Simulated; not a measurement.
LiFeAs:

```
As Fe Li
1.0
    -1.50992    1.50992    4.00368
     1.50992   -1.50992    4.00368
     1.50992    1.50992   -4.00368
As Fe Li
1 1 1
Direct
  0.85862 0.85862 0.00000
  0.21249 0.21249 0.00000
  0.53459 0.53459 0.00000
```

Measurements of this composition are mostly on another form, of space group No. 129.

Base run:

```yaml
Program: an electronic-structure code
Functional: PBE
Potentials_or_basis: built-in PAW
Cutoff: "420 eV (not typed: the program's choice for these potentials)"
k_mesh: 10 × 10 × 10
Occupations: fermi-dirac, width 0.05 eV
Spin: collinear spin, ferromagnetic start
Starting_moments: "[0.0, 0.8, 0.0] μB"
Fixed_moment: 0.8 μB
```

Its results: pressure 1.9 GPa; site moments As -0.04; Fe +0.91; Li -0.02 μB; largest force 0.277 eV/Å.

Q: The run is repeated on the same cell with these changes: fixed moment from 0.8 μB to 2.2 μB; moments at the start from [0.0, 0.8, 0.0] to [0.0, 2.2, 0.0]. What comes out?

A: Pressure 11.3 GPa; site moments As -0.01; Fe +2.20; Li -0.01 μB; largest force 0.248 eV/Å.

Caveats: the total moment is fixed, so each spin has its own Fermi level; a cell with one magnetic atom can't hold antiferromagnetic order, which such compounds often take; the thresholds are loose for stress.

Timing: of two timed runs behind this (PBE single point; inputs of 3 atoms), the shorter took 12 s of wall time and the longer 18 s, on 2 threads of Arm Neoverse V2. Launch command: `dft run input.yaml --threads 2 --pin off --max-ram 5632MiB --backend cpu --events-out ev --progress --plain --runs-dir out`. The hosts were shared, so the times are rough. The program was a development build.
